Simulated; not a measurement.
## FeSe2, single point

The cell (6 atoms) is FeSe2 in the coordinates of a database entry, unrelaxed (space group Pnnm). Forces or pressure are large there, so the entry is far from the computed equilibrium and may be faulty or of a sample under other conditions, or the chosen U doesn't suit it. Source: COD entry 1011007, which need not be the ambient phase.

Computed with DFT, PBE+U, PAW, plane waves, scalar-relativistic (development build ahead of 0.2.0).

The input:

```yaml
crystal:
  lattice:
    - [4.791, 0.0, 0.0]
    - [0.0, 5.715, 0.0]
    - [0.0, 0.0, 3.575]
  atoms:
    - { symbol: Fe, position: [0.0, 0.0, 0.0], spin: 4.0 }
    - { symbol: Fe, position: [0.5, 0.5, 0.5], spin: 4.0 }
    - { symbol: Se, position: [0.21, 0.37, 0.0] }
    - { symbol: Se, position: [0.29, 0.87, 0.5] }
    - { symbol: Se, position: [0.79, 0.63, 0.0] }
    - { symbol: Se, position: [0.71, 0.13, 0.5] }
magnetization:
  spin_polarized: true
hamiltonian:
  xc: pbe
  pseudopotentials: { kind: paw }
  hubbard: { sites: [{ species: Fe, l: d, u_eff: 5.3 }] }
basis:
  ecutwfc: 420
kpoints:
  mp_grid: { grid: [5, 4, 6] }
scf:
  occupations: { method: fermi_dirac, width: 0.1 }
  lower_state_search: standard
output:
  forces: true
  stress: true
```

Output (shortened):

```
Fe: projections on atomic orbitals take those of the free atom [Ne] 3s2 3p6 3d6 4s2, of charge +0.00 (hamiltonian.pseudopotentials.projection_atoms); the dataset's partial waves leave at most 1.1e-6 of an orbital's norm unspanned inside its sphere
Se: projections on atomic orbitals take those of the free atom [Ar] 3d10 4s2 4p4, of charge +0.00 (hamiltonian.pseudopotentials.projection_atoms); the dataset's partial waves leave at most 2.3e-6 of an orbital's norm unspanned inside its sphere
the run goes by scf.lower_state_search standard: where its kind and settings allow, a search for a lower-energy state can add stability tests and further SCF calculations, which can take several times, in some runs tens of times, as long as the SCF (see the manual's entry of the key); [...]
Pseudopotentials: kind: paw
Pseudopotential: Fe, paw, valence charge 16, recommended cutoff 420 eV (normal), Fe.paw
Pseudopotential: Se, paw, valence charge 16, recommended cutoff 420 eV (normal), Se.paw
Functional definition: PBE
Crystal: 6 atoms, lattice volume = 97.886 Å³
Basis set: ecut = 420 eV, 1897 PW (Γ), exchange–correlation on 72×80×48 points (8 copies of the dense FFT grid, shifted against one another)
Bands: 63, of which v1, the nominal top of the filled ones, is band 48 counted from 1 (47 counted from 0)
Symmetry: 8 space group operations
Space group: Pnnm (ITA 58), of the structure as read, at distance tolerance 4.6e-5 Å
Magnetic group: BNS 58.393 (UNI 491), of the structure as read, at distance tolerance 4.6e-5 Å
k-points: 36 of 120
Non-local potential: Fe, projectors of the file, l = 0: 3, l = 1: 2, l = 2: 3, l = 3: 1
Non-local potential: Se, projectors of the file, l = 0: 2, l = 1: 2, l = 2: 3, l = 3: 1
Initial density: superposition of atomic densities (chi_scale 0.1, normalization cell, long waves kept (reshape's long-wave potential 0.00 eV rms))
Starting moments: Σ|m| = 8 μB on 2 of 6 sites
Initial wavefunctions: pseudopotential atomic-orbital guess
Functional: x = pbe(κ = 0.804, μ = 0.2195149727645171), c = pbe(β = 0.06672455060314922)
SCF iter   1: F=—  HF=-30832.681213 eV  |F-HF|=—  |Δ(HF+E_count)|=         —  Δρ=1.76e-1 (↑3.28e-2 ↓1.76e-1)  dr2=4.26e1  dr2_m=6.84e0  M=3.661 μB ∫|m|=4.716 μB  β_m=0.30  ethr=3.10e-3  ⟨swp⟩=5.4  Hψ=15379  notcnv=0  defer=56
preconditioner: auto → Kerker (q_TF=auto, 2.719 Å⁻¹)  [metal: Δε(μ)=0.004 eV  Ē_g=12.070 eV  σ=0.100 eV  W_gap=0.01  n_scr=34 (ndim 8)  ℏωp=23.7 eV  f_vac=0.000  D(μ)=6.50/eV (n_scr^D=68)]
spin=Collinear: Kerker preconditioning applied to the charge; magnetization (m = ρ↑ − ρ↓) channel mixes plain (no charge-response kernel on spin).
SCF iter   2: F=—  HF=-30830.212829 eV  |F-HF|=—  |Δ(HF+E_count)|=    2.47e0  Δρ=3.98e-2 (↑3.98e-2 ↓2.94e-2)  dr2=2.13e0  dr2_m=1.93e-1  M=5.904 μB ∫|m|=6.615 μB  β_m=1.00  ethr=3.10e-3  ⟨swp⟩=3.6  Hψ=10261  notcnv=0  defer=339
SCF iter   3: F=—  HF=-30830.367653 eV  |F-HF|=—  |Δ(HF+E_count)|=   1.55e-1  Δρ=3.01e-2 (↑2.12e-2 ↓3.01e-2)  dr2=2.31e0  dr2_m=2.06e-1  M=5.130 μB ∫|m|=6.261 μB  β_m=0.30  ethr=2.22e-3  ⟨swp⟩=2.6  Hψ=8502  notcnv=0  defer=298
SCF iter   4: F=—  HF=-30830.836389 eV  |F-HF|=—  |Δ(HF+E_count)|=   4.69e-1  Δρ=5.33e-2 (↑1.84e-2 ↓5.33e-2)  dr2=4.85e0  dr2_m=4.79e-1  M=6.447 μB ∫|m|=7.409 μB  β_m=1.00  ethr=2.22e-3  ⟨swp⟩=3.2  Hψ=7182  notcnv=0  defer=293
SCF iter   5: F=—  HF=-30830.210721 eV  |F-HF|=—  |Δ(HF+E_count)|=   6.26e-1  Δρ=2.03e-2 (↑2.03e-2 ↓8.11e-3)  dr2=3.27e-1  dr2_m=1.37e-1  M=5.947 μB ∫|m|=6.979 μB  β_m=0.30  ethr=2.22e-3  ⟨swp⟩=2.1  Hψ=5928  notcnv=0  defer=296
SCF iter   6: F=—  HF=-30830.452186 eV  |F-HF|=—  |Δ(HF+E_count)|=   2.41e-1  Δρ=3.17e-2 (↑1.36e-2 ↓3.17e-2)  dr2=3.67e-1  dr2_m=4.50e-1  M=5.344 μB ∫|m|=6.527 μB  β_m=0.30  ethr=3.41e-4  ⟨swp⟩=2.0  Hψ=5664  notcnv=0  defer=296
SCF iter   7: F=—  HF=-30830.710004 eV  |F-HF|=—  |Δ(HF+E_count)|=   2.58e-1  Δρ=3.02e-2 (↑1.40e-2 ↓3.02e-2)  dr2=3.42e-1  dr2_m=4.21e-1  M=5.070 μB ∫|m|=6.395 μB  β_m=0.30  ethr=3.41e-4  ⟨swp⟩=2.1  Hψ=6162  notcnv=0  defer=292
SCF iter   8: F=—  HF=-30830.942787 eV  |F-HF|=—  |Δ(HF+E_count)|=   2.33e-1  Δρ=3.32e-2 (↑1.31e-2 ↓3.32e-2)  dr2=5.45e-1  dr2_m=4.52e-1  M=4.741 μB ∫|m|=6.220 μB  β_m=0.30  ethr=3.41e-4  ⟨swp⟩=1.7  Hψ=4630  notcnv=0  defer=292
SCF iter   9: F=—  HF=-30831.176094 eV  |F-HF|=—  |Δ(HF+E_count)|=   2.33e-1  Δρ=3.75e-2 (↑1.18e-2 ↓3.75e-2)  dr2=9.12e-1  dr2_m=4.91e-1  M=4.399 μB ∫|m|=6.031 μB  β_m=0.30  ethr=3.41e-4  ⟨swp⟩=1.0  Hψ=4726  notcnv=0  defer=292
SCF iter  10: F=—  HF=-30831.474844 eV  |F-HF|=—  |Δ(HF+E_count)|=   2.99e-1  Δρ=4.25e-2 (↑9.74e-3 ↓4.25e-2)  dr2=1.61e0  dr2_m=4.90e-1  M=4.111 μB ∫|m|=5.827 μB  β_m=0.30  ethr=3.41e-4  ⟨swp⟩=1.3  Hψ=4565  notcnv=0  defer=289
SCF iter  11: F=—  HF=-30832.035461 eV  |F-HF|=—  |Δ(HF+E_count)|=   5.61e-1  Δρ=5.08e-2 (↑1.38e-2 ↓5.08e-2)  dr2=3.83e0  dr2_m=3.80e-1  M=4.014 μB ∫|m|=5.564 μB  β_m=0.30  ethr=3.41e-4  ⟨swp⟩=2.0  Hψ=5575  notcnv=0  defer=371
SCF iter  12: F=—  HF=-30831.911665 eV  |F-HF|=—  |Δ(HF+E_count)|=   1.24e-1  Δρ=3.77e-2 (↑1.07e-2 ↓3.77e-2)  dr2=2.14e0  dr2_m=1.96e-1  M=4.006 μB ∫|m|=5.544 μB  β_m=0.30  ethr=3.41e-4  ⟨swp⟩=2.0  Hψ=5478  notcnv=0  defer=376
SCF iter  13: F=—  HF=-30832.005906 eV  |F-HF|=—  |Δ(HF+E_count)|=   9.42e-2  Δρ=3.42e-2 (↑1.34e-2 ↓3.42e-2)  dr2=2.15e0  dr2_m=1.12e-1  M=4.002 μB ∫|m|=5.471 μB  β_m=0.30  ethr=3.41e-4  ⟨swp⟩=1.0  Hψ=4382  notcnv=0  defer=376
SCF iter  14: F=—  HF=-30832.022080 eV  |F-HF|=—  |Δ(HF+E_count)|=   1.62e-2  Δρ=3.02e-2 (↑1.49e-2 ↓3.02e-2)  dr2=1.90e0  dr2_m=5.94e-2  M=4.001 μB ∫|m|=5.430 μB  β_m=0.30  ethr=3.41e-4  ⟨swp⟩=1.1  Hψ=4716  notcnv=0  defer=343
Mixer restart at iter 14: flushing history
spin-set hold released at iteration 14 (site moments contracting): the magnetisation degrees of freedom join the quasi-Newton model from the next iteration; the mixer history was flushed
[... 2 iterations left out ...]
SCF iter  17: F=—  HF=-30831.826113 eV  |F-HF|=—  |Δ(HF+E_count)|=   2.45e-2  Δρ=3.37e-3 (↑3.37e-3 ↓1.80e-3)  dr2=1.67e-2  dr2_m=1.26e-3  M=4.000 μB ∫|m|=5.434 μB  β_m=0.79  ethr=7.29e-5  ⟨swp⟩=2.2  Hψ=7216  notcnv=0  defer=393
SCF iter  18: F=—  HF=-30831.829279 eV  |F-HF|=—  |Δ(HF+E_count)|=   3.17e-3  Δρ=8.59e-4 (↑6.01e-4 ↓8.59e-4)  dr2=1.06e-3  dr2_m=1.25e-4  M=4.000 μB ∫|m|=5.415 μB  β_m=0.89  ethr=1.74e-5  ⟨swp⟩=2.0  Hψ=5577  notcnv=0  defer=393
SCF iter  19: F=—  HF=-30831.830863 eV  |F-HF|=—  |Δ(HF+E_count)|=   1.58e-3  Δρ=8.22e-4 (↑6.25e-4 ↓8.22e-4)  dr2=1.21e-3  dr2_m=9.74e-5  M=4.000 μB ∫|m|=5.417 μB  β_m=0.95  ethr=1.11e-6  ⟨swp⟩=2.2  Hψ=7535  notcnv=0  defer=395
SCF iter  20: F=—  HF=-30831.833819 eV  |F-HF|=—  |Δ(HF+E_count)|=   2.96e-3  Δρ=6.89e-4 (↑4.17e-4 ↓6.89e-4)  dr2=7.31e-4  dr2_m=6.83e-5  M=4.000 μB ∫|m|=5.420 μB  β_m=0.97  ethr=1.11e-6  ⟨swp⟩=2.1  Hψ=7542  notcnv=0  defer=395
SCF iter  21: F=—  HF=-30831.836544 eV  |F-HF|=—  |Δ(HF+E_count)|=   2.73e-3  Δρ=8.71e-4 (↑7.55e-4 ↓8.71e-4)  dr2=1.85e-3  dr2_m=5.66e-5  M=4.000 μB ∫|m|=5.421 μB  β_m=0.40  ethr=7.62e-7  ⟨swp⟩=2.2  Hψ=7864  notcnv=0  defer=399
SCF iter  22: F=—  HF=-30831.838342 eV  |F-HF|=—  |Δ(HF+E_count)|=   1.80e-3  Δρ=4.40e-4 (↑2.77e-4 ↓4.40e-4)  dr2=1.55e-4  dr2_m=4.42e-5  M=4.000 μB ∫|m|=5.423 μB  β_m=0.99  ethr=7.62e-7  ⟨swp⟩=2.2  Hψ=7767  notcnv=0  defer=399
SCF iter  23: F=—  HF=-30831.841116 eV  |F-HF|=—  |Δ(HF+E_count)|=   2.77e-3  Δρ=3.96e-4 (↑1.65e-4 ↓3.96e-4)  dr2=1.21e-4  dr2_m=3.31e-5  M=4.000 μB ∫|m|=5.429 μB  β_m=1.00  ethr=1.62e-7  ⟨swp⟩=2.5  Hψ=8018  notcnv=0  defer=395
SCF iter  24: F=—  HF=-30831.843221 eV  |F-HF|=—  |Δ(HF+E_count)|=   2.10e-3  Δρ=3.13e-4 (↑5.02e-5 ↓3.13e-4)  dr2=2.92e-5  dr2_m=2.32e-5  M=4.000 μB ∫|m|=5.437 μB  β_m=0.93  ethr=1.26e-7  ⟨swp⟩=2.6  Hψ=8116  notcnv=0  defer=397
SCF iter  25: F=—  HF=-30831.844608 eV  |F-HF|=—  |Δ(HF+E_count)|=   1.39e-3  Δρ=1.72e-4 (↑6.49e-5 ↓1.72e-4)  dr2=1.80e-5  dr2_m=8.21e-6  M=4.000 μB ∫|m|=5.446 μB  β_m=1.00  ethr=3.04e-8  ⟨swp⟩=3.2  Hψ=10057  notcnv=0  defer=398
SCF iter  26: F=—  HF=-30831.844836 eV  |F-HF|=—  |Δ(HF+E_count)|=   2.27e-4  Δρ=2.31e-4 (↑3.74e-5 ↓2.31e-4)  dr2=2.75e-5  dr2_m=1.18e-5  M=4.000 μB ∫|m|=5.450 μB  β_m=1.00  ethr=1.88e-8  ⟨swp⟩=3.1  Hψ=9811  notcnv=0  defer=398
SCF iter  27: F=—  HF=-30831.844940 eV  |F-HF|=—  |Δ(HF+E_count)|=   1.04e-4  Δρ=1.47e-4 (↑1.38e-4 ↓1.47e-4)  dr2=2.65e-5  dr2_m=7.83e-6  M=4.000 μB ∫|m|=5.454 μB  β_m=0.97  ethr=1.88e-8  ⟨swp⟩=2.4  Hψ=7797  notcnv=0  defer=398
SCF iter  28: F=—  HF=-30831.844969 eV  |F-HF|=—  |Δ(HF+E_count)|=   2.91e-5  Δρ=8.57e-5 (↑3.85e-5 ↓8.57e-5)  dr2=1.06e-5  dr2_m=8.72e-7  M=4.000 μB ∫|m|=5.455 μB  β_m=0.98  ethr=1.88e-8  ⟨swp⟩=2.3  Hψ=7719  notcnv=0  defer=398
SCF iter  29: F=—  HF=-30831.844971 eV  |F-HF|=—  |Δ(HF+E_count)|=   2.41e-6  Δρ=2.28e-5 (↑5.46e-6 ↓2.28e-5)  dr2=3.92e-7  dr2_m=1.13e-7  M=4.000 μB ∫|m|=5.454 μB  β_m=0.99  ethr=1.10e-8  ⟨swp⟩=2.7  Hψ=7025  notcnv=0  defer=398
SCF iter  30: F=—  HF=-30831.844972 eV  |F-HF|=—  |Δ(HF+E_count)|=   5.61e-7  Δρ=1.28e-5 (↑1.27e-5 ↓1.28e-5)  dr2=2.31e-7  dr2_m=4.50e-8  M=4.000 μB ∫|m|=5.454 μB  β_m=0.87  ethr=4.08e-10  ⟨swp⟩=2.1  Hψ=7627  notcnv=0  defer=398
SCF iter  31: F=-30831.844972 eV  HF=-30831.844972 eV  |F-HF|=2.08e-8  |Δ(HF+E_count)|=   5.36e-8  Δρ=4.56e-6 (↑2.11e-6 ↓4.56e-6)  dr2=1.90e-8  dr2_m=4.93e-9  M=4.000 μB ∫|m|=5.454 μB  ethr=1.04e-10  ⟨swp⟩=3.1  Hψ=17874  notcnv=0
SCF 1 converged in 31 iterations: F = -30831.844972 eV  dr2 = 1.90e-8
  greatest PAW one-centre occupation: 1.004 electrons in one spin orbital (limit 2), on the Fe atom at site 1 (counted from 0), in its partial waves of l = 1
Initial density: read from a saved state, or passed on in memory by an earlier SCF of this step, an earlier step, the calling program or the single point that the run made first
Starting moments: Σ|m| = 8 μB on 2 of 6 sites; this step starts from the density that it was given
Initial wavefunctions: those read from a saved state, or passed on in memory by an earlier step or the calling program
iter 1 solved again at ethr=1.98e-11 eV; its pass at ethr=1.04e-6 eV (dr2=1.90e-8 eV) is discarded
SCF iter   1: F=—  HF=-30831.844972 eV  |F-HF|=—  |Δ(HF+E_count)|=         —  Δρ=4.56e-6 (↑2.11e-6 ↓4.56e-6)  dr2=1.90e-8  dr2_m=4.93e-9  M=4.000 μB ∫|m|=5.454 μB  ethr=1.98e-11  ⟨swp⟩=1.0  Hψ=19273  notcnv=0
preconditioner: auto → Kerker (q_TF=auto, 2.719 Å⁻¹)  [metal: Δε(μ)=0.012 eV  Ē_g=11.730 eV  σ=0.100 eV  W_gap=0.03  n_scr=34 (ndim 8)  ℏωp=23.7 eV  f_vac=0.006  D(μ)=1.40/eV (n_scr^D=4)]
spin=Collinear: Kerker preconditioning applied to the charge; magnetization (m = ρ↑ − ρ↓) channel mixes plain (no charge-response kernel on spin).
SCF iter   2: F=—  HF=-30832.623554 eV  |F-HF|=—  |Δ(HF+E_count)|=   7.79e-1  Δρ=5.27e-2 (↑4.37e-2 ↓5.27e-2)  dr2=8.02e0  dr2_m=2.30e-2  M=-0.001 μB ∫|m|=0.115 μB  ethr=1.04e-6  ⟨swp⟩=1.3  Hψ=27038  notcnv=0
preconditioner: auto → Resta (q_TF=auto, 2.719 Å⁻¹)  ε∞=5.3  [insulator: Δε(μ)=0.571 eV  Ē_g=11.512 eV  σ=0.100 eV  W_gap=0.88  n_scr=34 (ndim 8)  ℏωp=23.7 eV  f_vac=0.009  D(μ)=0.08/eV (n_scr^D=0)  ε∞_Penn≈5.3]
spin=Collinear: Resta preconditioning applied to the charge; magnetization (m = ρ↑ − ρ↓) channel mixes plain (no charge-response kernel on spin).
SCF iter   3: F=—  HF=-30831.614173 eV  |F-HF|=—  |Δ(HF+E_count)|=    1.01e0  Δρ=3.98e-3 (↑1.88e-3 ↓3.98e-3)  dr2=3.16e-2  dr2_m=3.84e-3  M=0.000 μB ∫|m|=0.103 μB  ethr=5.31e-6  ⟨swp⟩=1.4  Hψ=16500  notcnv=0
an SCF towards the filling of the open d shells in which the orbitals that avoid the neighbouring atoms hold both spins ahead of the others, with the run's symmetry operations kept, reached no lower state that the run goes on to. This is no proof of a minimum
Symmetry: 4 space group operations
k-points: 48 of 120
iter 1 solved again at ethr=1.74e-11 eV; its pass at ethr=1.04e-6 eV (dr2=1.67e-8 eV) is discarded
SCF iter   1: F=—  HF=-30831.844972 eV  |F-HF|=—  |Δ(HF+E_count)|=         —  Δρ=4.56e-6 (↑2.11e-6 ↓4.56e-6)  dr2=1.90e-8  dr2_m=4.94e-9  M=4.000 μB ∫|m|=5.454 μB  ethr=1.74e-11  ⟨swp⟩=1.9  Hψ=57723  notcnv=0
spin=Collinear: Kerker preconditioning applied to the charge; magnetization (m = ρ↑ − ρ↓) channel mixes plain (no charge-response kernel on spin).
SCF iter   2: F=—  HF=-30831.843552 eV  |F-HF|=—  |Δ(HF+E_count)|=   1.42e-3  Δρ=4.49e-4 (↑4.49e-4 ↓4.44e-4)  dr2=6.70e-4  dr2_m=7.46e-6  M=4.000 μB ∫|m|=5.455 μB  ethr=1.04e-6  ⟨swp⟩=1.0  Hψ=21168  notcnv=0
SCF iter   3: F=—  HF=-30831.844969 eV  |F-HF|=—  |Δ(HF+E_count)|=   1.42e-3  Δρ=3.72e-5 (↑3.72e-5 ↓3.28e-5)  dr2=4.46e-6  dr2_m=3.00e-7  M=4.000 μB ∫|m|=5.454 μB  ethr=9.23e-7  ⟨swp⟩=1.0  Hψ=12481  notcnv=0
SCF iter   4: F=-30831.844972 eV  HF=-30831.844972 eV  |F-HF|=2.98e-10  |Δ(HF+E_count)|=   3.34e-6  Δρ=1.33e-6 (↑1.20e-6 ↓1.33e-6)  dr2=3.21e-9  dr2_m=3.81e-10  M=4.000 μB ∫|m|=5.454 μB  ethr=1.04e-10  ⟨swp⟩=1.3  Hψ=12579  notcnv=0
SCF 2 converged in 4 iterations: F = -30831.844972 eV  dr2 = 3.21e-9
an SCF along what the orbitals of the run's state read of its open shells (or to have them read: on a GPU, or by another smearing), with 4 of the crystal's symmetry operations given up (48 k-points in place of 36), reached no lower state that the run goes on to. This is no proof of a minimum
the last iteration of the SCF fills more bands at one k-point than at another: 48 at σ=↑ k=9 and 52 at σ=↑ k=3; 46 at every k-point of σ=↓ (a band counts as filled where it holds over half of its capacity, the bands of one level by their mean; [...]
SCF converged after 31 iterations
Magnetization: 3.9997 μB (49.9998 up, 46.0002 down)
Absolute magnetization: 5.4266 μB (∫|ρ↑−ρ↓|, with the PAW one-centre terms)
Spin contamination: 0.5481 ħ² per cell (⟨S²⟩ above its minimum at these occupations)
Per-site moments (μB) at R_I (Å): [(2.2287, 0.9659), (2.2287, 0.9659), (-0.1139, 0.9659), (-0.1139, 0.9659), (-0.1139, 0.9659), (-0.1139, 0.9659)]
Free energy (F): -30831.844972 eV
Harris-Foulkes:  -30831.844972 eV  (|F-HF|=2.08e-8)
Internal energy: -30831.798769 eV  (E = F + TS)
E sigma→0 (E₀):  -30831.821870 eV
Entropy (-TS):   -0.046203 eV (-7.701 meV/atom)
Fermi energy:    14.322587 eV
--- Per-component energies (eV) ---
  E_band       = -1786.694843
  E_kinetic    = 1189.981655
  E_local      = -13284.806831  (includes V_loc(G=0)·N_el)
  E_nonlocal   = -1929.412015
  E_hartree    = 6351.233181
  E_xc         = -657.493050
  E_vxc        = -703.099222  (∫ρ·V_xc dr)
  E_hubbard    = 4.696919  (on-site DFT+U / exact-exchange correction)
  E_vhub       = -26.901024  (the Hubbard potential's part of the band-sum identity)
  E_paw        = -10386.470655  (= ΣΔE_a)
  E_vpaw       = 265.074043  (= ΣTr[D̂ρ^β])
  E_aug_tail   = -0.000638  (compensation charges beyond the density's cutoff)
  E_ewald      = -12119.527335
  E_smearing   = -0.046203  (= −TS)
  E_closure    = 0.000000  (closes the sum)
  Σ components = -30831.844972   (vs F -30831.844972, Δ=0.00e0)
--- Forces (eV/Å), atoms counted from 1 ---
  atom   1  Fe    -0.00000000     0.00000000     0.00000000
  atom   2  Fe     0.00000000     0.00000000     0.00000000
  atom   3  Se    -1.01882247     0.42846696     0.00000000
  atom   4  Se     1.01882247     0.42846696     0.00000000
  atom   5  Se     1.01882247    -0.42846696     0.00000000
  atom   6  Se    -1.01882247    -0.42846696     0.00000000
  max |Σ_I F_I| component: 5.55e-17 eV/Å
--- Stress (GPa, compression-positive) ---
       20.083845       0.000000       0.000000
        0.000000      21.917952       0.000000
        0.000000       0.000000      22.665809
  P = ⅓ Tr σ = 21.5559 GPa (215.559 kbar)
```

Among 14 converged runs of this cell from various starts and settings, this end is the lowest found.

A static U favours moments and orbital order; the result depends on U and need not be the measured state. The mesh is too coarse to rank close states of a metal with certainty: differences of some tens of meV/atom may change, at times in sign.

The run took 2.3 min on 2 threads of Arm Neoverse V2 (shared host), peak memory 1.9 GiB.
